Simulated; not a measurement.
# WS2: the effect of functional

WS2:

```
CELL_PARAMETERS angstrom
1.56840 0.90552 6.12197
-1.56840 0.90552 6.12197
0.00000 -1.81104 6.12197
ATOMIC_POSITIONS crystal
W 0.00000 0.00000 0.00000
S 0.58100 0.58100 0.58100
S 0.75030 0.75030 0.75030
```

Measurements of this composition are mostly on another form, of space group No. 194.

The cell isn't the ideal one: volume scaled by 0.98.

Alike in all runs:

- Program: an electronic-structure code
- Task: single point
- Potentials or basis: all-electron LAPW, scalar-relativistic
- Cutoff: 270 eV (chosen from the basis error)
- Basis error allowed: 0.002 eV/atom
- k mesh: 10 × 10 × 10
- Occupations: fermi-dirac, width 0.05 eV
- Spin: no spin polarisation

```csv
functional,gap on the mesh (eV),pressure (GPa),largest force (eV/Å)
LDA,?,?,?
PBEsol,1.00,2.9,0.63
r2SCAN,1.16,6.4,0.65
```

What does the run with functional LDA give?

gap on the mesh 0.97 eV; pressure -0.2 GPa; largest force 0.61 eV/Å.

Caveats: spin-orbit coupling is left out, which moves the levels of the heavy elements.

A k mesh can miss the band edges.

Wall-clock times with 3 atoms in the input: LDA single point, 47 s on 2 threads of Arm Neoverse V2; r2SCAN single point, 51 s on 2 threads of Arm Neoverse V2; PBEsol single point, 73 s on 2 threads of Arm Neoverse V1. This isn't a like-for-like benchmark. The hosts were shared, so the times are rough. The program was a development build.
